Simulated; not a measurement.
# Sn: pressure against volume

Aim: scale the cell of Sn up and down at fixed shape and fractional positions, and get the equilibrium volume and bulk modulus with LAPW, PAW and all-electron datasets made for the crystal.

Method: DFT r²SCAN, scalar-relativistic.

**What is known from experiment.**

White tin ($\beta$-Sn): measured values

Q: Which phase is meant, and what are its cell and bond lengths?
A: The phase is metallic white tin, tetragonal $I4_1/amd$, which survives metastably at low temperature, where grey tin is stable. Rietveld refinement of the tin in a ball-milled Si-Ni-Sn-Al composite gives $a = 5.8303 \pm 0.0002$ Å and $c = 3.1822 \pm 0.0001$ Å [7, 8]. Scanning 3DXRD on a whisker from a tin coating on copper gives smaller averages, 5.812 and 3.170 Å, which the source warns may not be stress-free [9]; the composite agrees better with the usual 5.83 and 3.18 Å. EXAFS on bulk tin at room temperature finds four neighbours at 3.02 Å and two at 3.18 Å [10]. Thermal expansion up to room temperature lengthens the cell by some tenths of a per cent over a static one, more along $c$ than along $a$.

Q: At what temperature does it become superconducting?
A: Resistance falls sharply to zero at 3.8 K in a film grown by molecular beam epitaxy on an InAlSb buffer [1]. Magnetometry on a $^{119}$Sn foil gives $3.85 \pm 0.05$ K [2]. Both lie slightly above the usual bulk value of 3.7 K.

Q: What is the $^{119}$Sn isomer shift?
A: At room temperature, relative to BaSnO$_3$, it is $2.56 \pm 0.01$ mm/s for $\beta$-Sn in a decomposed Sr-Sn-O sample [3] and $2.56 \pm 0.02$ mm/s for bulk metal [5]. A 30 nm polycrystalline film on SiO$_2$/Si gives $2.64 \pm 0.01$ mm/s relative to SnO$_2$ [4]. The two oxides have nearly the same zero, so the choice of reference does not explain the difference. A value quoted from earlier work is 2.60 mm/s at 4.2 K [3].

Q: How does the Knight shift respond to pressure?
A: NMR on high-purity powder gives the perpendicular component for $^{119}$Sn minus the $^{63}$Cu shift of copper metal. At 4.2 K this difference falls from 0.439% at ambient pressure to 0.342% at 9.33 GPa; at room temperature it falls from 0.463% to 0.363% at 8.89 GPa [11]. The copper shift must be added to obtain that of tin itself.

Q: What is known of its vibrations and its reaction with lithium?
A: The film on InAlSb shows a Raman peak at 125 cm$^{-1}$, assigned to the optical phonon of $\beta$-Sn [1]. In lithium cells at room temperature, the plateau assigned to Li$_2$Sn$_5$ formation lies at 0.64 V against Li/Li$^+$ [6]. Being measured under current during lithiation, it lies below the equilibrium voltage.

Sources

[1] "Controlling structural phases of Sn through lattice engineering" (2024, arXiv:2407.17609)
[2] "The influence of phonon softening on the superconducting critical temperature of Sn nanostructures" (2020, doi:10.1038/s41598-020-62617-4)
[3] "Negative ionic states of tin in the oxide superconductor Sr$_{3-x}$SnO revealed by M\"{o}ssbauer spectroscopy" (2019, arXiv:1911.12934)
[4] "Structural and electronic properties of the pure and stable elemental 3D topological Dirac semimetal $\alpha$-Sn" (2019, arXiv:1912.01470)
[5] "Role of Structure and Composition on the Performances of P-Type Tin Oxide Thin-Film Transistors Processed at Low-Temperatures" (2019, doi:10.3390/nano9030320)
[6] "Structural and Electrochemical Properties of Type VIII Ba8Ga16−δSn30+δ Clathrate (δ ≈ 1) during Lithiation" (2021, doi:10.1021/acsami.1c07240)
[7] "Role of silicon and carbon on the structural and electrochemical properties of Si-Ni$_{3.4}$Sn$_4$-Al-C anodes for Li-ion batteries" (2020, arXiv:2006.12552)
[8] "Impact of Surface Chemistry of Silicon Nanoparticles on the Structural and Electrochemical Properties of Si/Ni3.4Sn4 Com-posite Anode for Li-Ion Batteries" (2021, arXiv:2101.01560)
[9] "Scanning 3DXRD Measurement of Grain Growth, Stress, and Formation of Cu6Sn5 around a Tin Whisker during Heat Treatment" (2019, doi:10.3390/ma12030446)
[10] "Metallic tin quantum sheets confined in graphene toward high-efficiency carbon dioxide electroreduction" (2016, doi:10.1038/ncomms12697)
[11] "Space efficient opposed-anvil high-pressure cell and its application to optical and NMR measurements up to 9 GPa" (2009, arXiv:0910.1767)

This is context; the session makes no direct comparison.

## (1) The structure to begin with

The structure is tetragonal, space group I4_1/amd (No. 141). Conventional cell: a = 5.880 Å, b = 5.880 Å, c = 3.199 Å, α = 90.00°, β = 90.00°, γ = 90.00°. Around Sn (site symmetry -4m2) lie 6 Sn at 3.05 to 3.20 Å.

Structure file:

```
CELL_PARAMETERS angstrom
-2.94014 2.94014 1.59930
2.94014 -2.94014 1.59930
2.94014 2.94014 -1.59930
ATOMIC_POSITIONS crystal
Sn 0.75000 0.25000 0.50000
Sn 0.00000 0.00000 0.00000
```

The cell is one relaxed in the Materials Project, used as it stands.

Atoms are numbered in the order of the input: Sn1, Sn2.

## (2) Volume × 0.96, LAPW

File input.yaml:

```yaml
crystal:
  lattice:
    - [-2.9004039564, 2.9004039564, 1.5776871502]
    - [2.9004039564, -2.9004039564, 1.5776871502]
    - [2.9004039564, 2.9004039564, -1.5776871502]
  atoms:
    - { symbol: Sn, position: [0.75, 0.25, 0.5] }
    - { symbol: Sn, position: [0.0, 0.0, 0.0] }
kpoints:
  mp_grid: { grid: [12, 12, 12] }
scf:
  occupations: { method: fermi_dirac, width: 0.05 }
hamiltonian:
  xc: r2scan
  pseudopotentials: { kind: all_electron, lapw: { basis_error: 0.00025 } }
output:
  forces: true
  stress: true
  eigenvalues: true
```

Launch:

```bash
$ dft run input.yaml --threads 1 --pin off --max-ram 2048MiB --backend cpu --events-out ev --progress --plain --runs-dir out
```

The program printed, shortened:

```text
LAPW: plane waves up to 8.095 Å⁻¹, error target 2.5e-4 eV per atom; small_component_spin mean_spin; Sn in spheres of 1.503 Å, 22 of its electrons in bands, Dirac shells []
[...]
Pseudopotentials: kind: all_electron
Pseudopotential: Sn, LAPW, valence charge 22, Koelling and Harmon's equation, gaussian nucleus
Functional definition: r2SCAN
[...]
Crystal: 2 atoms, lattice volume = 53.088 Å³
Basis set: ecut = 249.63482665311113 eV, 477 PW (Γ), FFT grids on a1+a2, a2, a3, exchange–correlation at level 3
Bands: 27, of which v1, the nominal top of the filled ones, is band 22 counted from 1 (21 counted from 0)
Symmetry: 16 space group operations
Space group: I41/amd (ITA 141), of the structure as read, at distance tolerance 3.8e-5 Å
k-points: 163 of 1728
[...]
SCF iter   1: F=—  HF=-336225.318191 eV  |F-HF|=—  |Δ(HF+E_count)|=         —  Δρ=1.05e-2  dr2=4.07e-2  dr2_τ=8.71e-3  ethr=9.23e-5  ⟨swp⟩=3.0  Hψ=30194  notcnv=0
[...]
the basis was enlarged: its passes take 3.1 MiB over the memory plan, 1 of 1 planned eigensolver slots
[...]
SCF iter   8: F=-336225.405475 eV  HF=-336225.405475 eV  |F-HF|=2.28e-8  |Δ(HF+E_count)|=   9.14e-8  Δρ=7.69e-6  dr2=2.03e-8  dr2_τ=3.68e-11  ethr=1.06e-9  ⟨swp⟩=3.0  Hψ=13280  notcnv=0
[...]
SCF converged after 8 iterations
Free energy (F): -336225.405475 eV
[...]
E sigma→0 (E₀):  -336225.402188 eV
Entropy (-TS):   -0.006575 eV (-3.287 meV/atom)
Fermi energy:    14.040010 eV
[...]
--- Forces (eV/Å), atoms counted from 1 ---
  atom   1  Sn    -0.00000000     0.00000000     0.00000000
  atom   2  Sn     0.00000000     0.00000000    -0.00000000
[...]
--- Stress (GPa, compression-positive) ---
        2.346052       0.000000       0.000000
        0.000000       2.346052      -0.000000
        0.000000      -0.000000       2.128166
  P = ⅓ Tr σ = 2.2734 GPa (22.734 kbar)
--- Band table (eV; the first three rows and the last of 163) ---
  k-point 0: bands = ["-118.9639", "-118.9628", "-73.7207", "-73.7203", "-73.7113", "-73.7113", "-73.7021", "-73.7021", "-8.4267", "-8.3283", "-8.2845", "-8.2695", "-8.0936", "-8.0936", "-8.0829", "-8.0829", "-7.9851", "-7.8625", "2.1954", "10.4428", "11.8028", "11.8028", "17.3399", [...]
[...]
```

It took 67 s on 1 thread, shared host.

Read from it: pressure 2.27 GPa; no gap.

## (3) Volume × 0.96, PAW

input.yaml: that of step 2 with these lines changed.

```diff
@@ -14,3 +14,3 @@
   xc: r2scan
-  pseudopotentials: { kind: all_electron, lapw: { basis_error: 0.00025 } }
+  pseudopotentials: { kind: paw }
 output:
@@ -19 +19,2 @@
   eigenvalues: true
+  efg: { contact_densities: true }
```

Launch:

```bash
$ dft run input.yaml --threads 1 --pin off --max-ram 2048MiB --backend cpu --events-out ev --progress --plain --runs-dir out
```

The program printed, shortened:

```text
Sn: output.efg is read without spin–orbit coupling, which moves field gradients at and beside such atoms by some per cent and up to a factor of two; PAW files take it under magnetization.noncollinear and magnetization.spin_orbit
[...]
Pseudopotentials: kind: paw
Pseudopotential: Sn, paw, valence charge 14, recommended cutoff 500 eV (meta_gga)
Functional definition: r2SCAN
[...]
Crystal: 2 atoms, lattice volume = 53.088 Å³
Basis set: ecut = 500 eV, 1317 PW (Γ), exchange–correlation on 144×144×144 points (64 copies of the dense FFT grid, shifted against one another)
Bands: 18, of which v1, the nominal top of the filled ones, is band 14 counted from 1 (13 counted from 0)
Symmetry: 16 space group operations
Space group: I41/amd (ITA 141), of the structure as read, at distance tolerance 3.8e-5 Å
k-points: 163 of 1728
[...]
  atom   1  Sn     0.00000000     0.00000000     0.00000000
  atom   2  Sn    -0.00000000     0.00000000    -0.00000000
[...]
--- Stress (GPa, compression-positive) ---
        2.329088       0.000000       0.000000
        0.000000       2.329088      -0.000000
        0.000000      -0.000000       2.107790
  P = ⅓ Tr σ = 2.2553 GPa (22.553 kbar)
--- PAW observables at the nuclei: V_zz in 10²¹ V/m², potentials from the cell's mean, atoms counted from 1 ---
  atom   1  Sn V_zz =    +4.233436   η = 0.0000   by run symmetry: allowed
            electrostatic potential = -8175.198971 V   contact ρ = 1235613.237323 e/Å³
  atom   2  Sn V_zz =    +4.233436   η = 0.0000   by run symmetry: allowed
            electrostatic potential = -8175.198971 V   contact ρ = 1235613.237323 e/Å³
--- Band table (eV; the first three rows and the last of 163) ---
  k-point 0: bands = ["-11.4402", "-11.3438", "-11.2975", "-11.2851", "-11.1084", "-11.1084", "-11.0977", "-11.0977", "-10.9981", "-10.8761", "-0.8267", "7.4194", "8.7857", "8.7857", "14.3257", "17.6779", "17.6779", "18.4351"]
[...]
```

Wall time 24 s (1 thread, shared host).

This run gives: pressure 2.26 GPa; no gap; Vzz Sn1 4.23 (η = 0.00) (10²¹ V/m²).

## (4) Volume × 0.96, crystal datasets

input.yaml: that of step 3 with these lines changed.

```diff
@@ -14,3 +14,3 @@
   xc: r2scan
-  pseudopotentials: { kind: paw }
+  pseudopotentials: { kind: all_electron, datasets: crystal }
 output:
```

Launch:

```bash
$ dft run input.yaml --threads 1 --pin off --max-ram 2048MiB --backend cpu --events-out ev --progress --plain --runs-dir out
```

The program printed, shortened:

```text
[...]
band count auto-derived: 20 (N_el = 28.0; filled up to band 14; 18 by the electrons, moments and atoms)
Sn: output.efg is read without spin–orbit coupling, which moves field gradients at and beside such atoms by some per cent and up to a factor of two; PAW files take it under magnetization.noncollinear and magnetization.spin_orbit
[...]
Pseudopotentials: kind: all_electron
Pseudopotential: Sn, paw, valence charge 14, recommended cutoff 240 eV (normal), Koelling and Harmon's equation, gaussian nucleus
Functional definition: r2SCAN
[...]
Crystal: 2 atoms, lattice volume = 53.088 Å³
Basis set: ecut = 240 eV, 451 PW (Γ), exchange–correlation on 90×90×90 points (27 copies of the dense FFT grid, shifted against one another)
Bands: 20, of which v1, the nominal top of the filled ones, is band 14 counted from 1 (13 counted from 0)
Symmetry: 16 space group operations
[...]
  atom   1  Sn     0.00000000     0.00000000     0.00000000
  atom   2  Sn     0.00000000    -0.00000000    -0.00000000
[...]
--- Stress (GPa, compression-positive) ---
        2.344432       0.000000       0.000000
        0.000000       2.344432      -0.000000
        0.000000       0.000000       2.126584
  P = ⅓ Tr σ = 2.2718 GPa (22.718 kbar)
--- PAW observables at the nuclei: V_zz in 10²¹ V/m², potentials from the cell's mean, atoms counted from 1 ---
  atom   1  Sn V_zz =    +4.557840   η = 0.0000   by run symmetry: allowed
            electrostatic potential = -8175.090230 V   contact ρ = 1234240.714485 e/Å³
  atom   2  Sn V_zz =    +4.557840   η = 0.0000   by run symmetry: allowed
            electrostatic potential = -8175.090230 V   contact ρ = 1234240.714485 e/Å³
--- Band table (eV; the first three rows and the last of 163) ---
  k-point 0: bands = ["-8.4267", "-8.3282", "-8.2844", "-8.2694", "-8.0935", "-8.0935", "-8.0828", "-8.0828", "-7.9850", "-7.8624", "2.1953", "10.4428", "11.8028", "11.8028", "17.3397", "20.6959", "20.6959", "21.4527"]
[...]
```

Wall time 43 s (1 thread, shared host).

This run gives: pressure 2.27 GPa; no gap; Vzz Sn1 4.56 (η = 0.00) (10²¹ V/m²).

## (5) Volume × 0.98, LAPW

File input.yaml:

```yaml
crystal:
  lattice:
    - [-2.9204073744, 2.9204073744, 1.5885680951]
    - [2.9204073744, -2.9204073744, 1.5885680951]
    - [2.9204073744, 2.9204073744, -1.5885680951]
  atoms:
    - { symbol: Sn, position: [0.75, 0.25, 0.5] }
    - { symbol: Sn, position: [0.0, 0.0, 0.0] }
kpoints:
  mp_grid: { grid: [12, 12, 12] }
scf:
  occupations: { method: fermi_dirac, width: 0.05 }
hamiltonian:
  xc: r2scan
  pseudopotentials: { kind: all_electron, lapw: { basis_error: 0.00025 } }
output:
  forces: true
  stress: true
  eigenvalues: true
```

Launch:

```bash
$ dft run input.yaml --threads 1 --pin off --max-ram 2048MiB --backend cpu --events-out ev --progress --plain --runs-dir out
```

The program printed, shortened:

```text
LAPW: plane waves up to 8.026 Å⁻¹, error target 2.5e-4 eV per atom; small_component_spin mean_spin; Sn in spheres of 1.513 Å, 22 of its electrons in bands, Dirac shells []
[...]
Pseudopotentials: kind: all_electron
Pseudopotential: Sn, LAPW, valence charge 22, Koelling and Harmon's equation, gaussian nucleus
Functional definition: r2SCAN
[...]
Crystal: 2 atoms, lattice volume = 54.194 Å³
Basis set: ecut = 245.41364145065788 eV, 477 PW (Γ), FFT grids on a1+a2, a2, a3, exchange–correlation at level 3
Bands: 27, of which v1, the nominal top of the filled ones, is band 22 counted from 1 (21 counted from 0)
Symmetry: 16 space group operations
Space group: I41/amd (ITA 141), of the structure as read, at distance tolerance 3.8e-5 Å
k-points: 163 of 1728
[...]
SCF iter   1: F=—  HF=-336225.333164 eV  |F-HF|=—  |Δ(HF+E_count)|=         —  Δρ=1.02e-2  dr2=3.96e-2  dr2_τ=8.75e-3  ethr=8.97e-5  ⟨swp⟩=3.0  Hψ=30203  notcnv=0
[...]
the basis was enlarged: its passes take 3.0 MiB over the memory plan, 1 of 1 planned eigensolver slots
[...]
SCF iter   8: F=-336225.416655 eV  HF=-336225.416655 eV  |F-HF|=2.44e-8  |Δ(HF+E_count)|=   9.80e-8  Δρ=7.74e-6  dr2=2.16e-8  dr2_τ=3.27e-11  ethr=1.07e-9  ⟨swp⟩=3.0  Hψ=13362  notcnv=0
[...]
SCF converged after 8 iterations
Free energy (F): -336225.416655 eV
[...]
E sigma→0 (E₀):  -336225.413249 eV
Entropy (-TS):   -0.006813 eV (-3.406 meV/atom)
Fermi energy:    13.656698 eV
[...]
--- Forces (eV/Å), atoms counted from 1 ---
  atom   1  Sn     0.00000000     0.00000000     0.00000000
  atom   2  Sn     0.00000000     0.00000000     0.00000000
[...]
--- Stress (GPa, compression-positive) ---
        1.026700      -0.000000       0.000000
       -0.000000       1.026700      -0.000000
        0.000000      -0.000000       0.923255
  P = ⅓ Tr σ = 0.9922 GPa (9.922 kbar)
--- Band table (eV; the first three rows and the last of 163) ---
[... band rows left out ...]
[...]
```

Wall time 67 s (1 thread, shared host).

Read from it: pressure 0.99 GPa; no gap.

## (6) Volume × 0.98, PAW

input.yaml: that of step 5 with these lines changed.

```diff
@@ -14,3 +14,3 @@
   xc: r2scan
-  pseudopotentials: { kind: all_electron, lapw: { basis_error: 0.00025 } }
+  pseudopotentials: { kind: paw }
 output:
@@ -19 +19,6 @@
   eigenvalues: true
+  efg: { contact_densities: true }
+  write_density: true
+  write_potential: true
+  elf: true
+  volumetric_format: npy
```

Launch:

```bash
$ dft run input.yaml --threads 1 --pin off --max-ram 2048MiB --backend cpu --events-out ev --progress --plain --runs-dir out
```

The program printed, shortened:

```text
Sn: output.efg is read without spin–orbit coupling, which moves field gradients at and beside such atoms by some per cent and up to a factor of two; PAW files take it under magnetization.noncollinear and magnetization.spin_orbit
[...]
Pseudopotentials: kind: paw
Pseudopotential: Sn, paw, valence charge 14, recommended cutoff 500 eV (meta_gga)
Functional definition: r2SCAN
[...]
Crystal: 2 atoms, lattice volume = 54.194 Å³
Basis set: ecut = 500 eV, 1349 PW (Γ), exchange–correlation on 144×144×144 points (64 copies of the dense FFT grid, shifted against one another)
Bands: 18, of which v1, the nominal top of the filled ones, is band 14 counted from 1 (13 counted from 0)
Symmetry: 16 space group operations
Space group: I41/amd (ITA 141), of the structure as read, at distance tolerance 3.8e-5 Å
k-points: 163 of 1728
[...]
  atom   1  Sn     0.00000000    -0.00000000     0.00000000
  atom   2  Sn     0.00000000    -0.00000000     0.00000000
[...]
--- Stress (GPa, compression-positive) ---
        1.010153       0.000000      -0.000000
        0.000000       1.010153       0.000000
       -0.000000       0.000000       0.904516
  P = ⅓ Tr σ = 0.9749 GPa (9.749 kbar)
--- PAW observables at the nuclei: V_zz in 10²¹ V/m², potentials from the cell's mean, atoms counted from 1 ---
  atom   1  Sn V_zz =    +4.149181   η = 0.0000   by run symmetry: allowed
            electrostatic potential = -8174.822741 V   contact ρ = 1235614.807273 e/Å³
  atom   2  Sn V_zz =    +4.149181   η = 0.0000   by run symmetry: allowed
            electrostatic potential = -8174.822741 V   contact ρ = 1235614.807273 e/Å³
--- Band table (eV; the first three rows and the last of 163) ---
  k-point 0: bands = ["-11.7227", "-11.6330", "-11.5869", "-11.5765", "-11.4112", "-11.4112", "-11.4010", "-11.4010", "-11.3066", "-11.1905", "-0.9809", "7.0373", "8.5282", "8.5282", "14.0423", "17.2513", "17.2513", "17.9680"]
[...]
```

It took 31 s on 1 thread, shared host.

Result: pressure 0.97 GPa; no gap; Vzz Sn1 4.15 (η = 0.00) (10²¹ V/m²).

## (7) Volume × 1.02, LAPW

File input.yaml:

```yaml
crystal:
  lattice:
    - [-2.9596121516, 2.9596121516, 1.6098937015]
    - [2.9596121516, -2.9596121516, 1.6098937015]
    - [2.9596121516, 2.9596121516, -1.6098937015]
  atoms:
    - { symbol: Sn, position: [0.75, 0.25, 0.5] }
    - { symbol: Sn, position: [0.0, 0.0, 0.0] }
kpoints:
  mp_grid: { grid: [12, 12, 12] }
scf:
  occupations: { method: fermi_dirac, width: 0.05 }
hamiltonian:
  xc: r2scan
  pseudopotentials: { kind: all_electron, lapw: { basis_error: 0.00025 } }
output:
  forces: true
  stress: true
  eigenvalues: true
```

Launch:

```bash
$ dft run input.yaml --threads 1 --pin off --max-ram 2048MiB --backend cpu --events-out ev --progress --plain --runs-dir out
```

The program printed, shortened:

```text
LAPW: plane waves up to 7.894 Å⁻¹, error target 2.5e-4 eV per atom; small_component_spin mean_spin; Sn in spheres of 1.534 Å, 22 of its electrons in bands, Dirac shells []
[...]
Pseudopotentials: kind: all_electron
Pseudopotential: Sn, LAPW, valence charge 22, Koelling and Harmon's equation, gaussian nucleus
Functional definition: r2SCAN
[...]
Crystal: 2 atoms, lattice volume = 56.406 Å³
Basis set: ecut = 237.41393104554862 eV, 453 PW (Γ), FFT grids on a1+a2, a2, a3, exchange–correlation at level 3
Bands: 27, of which v1, the nominal top of the filled ones, is band 22 counted from 1 (21 counted from 0)
Symmetry: 16 space group operations
Space group: I41/amd (ITA 141), of the structure as read, at distance tolerance 3.8e-5 Å
k-points: 163 of 1728
[...]
SCF iter   1: F=—  HF=-336225.337802 eV  |F-HF|=—  |Δ(HF+E_count)|=         —  Δρ=9.60e-3  dr2=3.75e-2  dr2_τ=8.73e-3  ethr=8.50e-5  ⟨swp⟩=3.0  Hψ=30199  notcnv=0
[...]
the basis was enlarged: its passes take 2.8 MiB over the memory plan, 1 of 1 planned eigensolver slots
[...]
SCF iter   8: F=-336225.414944 eV  HF=-336225.414944 eV  |F-HF|=2.58e-8  |Δ(HF+E_count)|=   1.08e-7  Δρ=7.62e-6  dr2=2.31e-8  dr2_τ=2.79e-11  ethr=1.09e-9  ⟨swp⟩=3.0  Hψ=13550  notcnv=0
[...]
SCF converged after 8 iterations
Free energy (F): -336225.414944 eV
[...]
E sigma→0 (E₀):  -336225.411329 eV
Entropy (-TS):   -0.007230 eV (-3.615 meV/atom)
Fermi energy:    12.939547 eV
[...]
--- Forces (eV/Å), atoms counted from 1 ---
  atom   1  Sn     0.00000000     0.00000000     0.00000000
  atom   2  Sn     0.00000000     0.00000000     0.00000000
[...]
--- Stress (GPa, compression-positive) ---
       -1.189911       0.000000       0.000000
        0.000000      -1.189911      -0.000000
        0.000000      -0.000000      -1.080414
  P = ⅓ Tr σ = -1.1534 GPa (-11.534 kbar)
--- Band table (eV; the first three rows and the last of 163) ---
[... band rows left out ...]
[...]
```

Wall time 68 s (1 thread, shared host).

Result: pressure -1.15 GPa; no gap.

(Continued in part 2 of 2.)
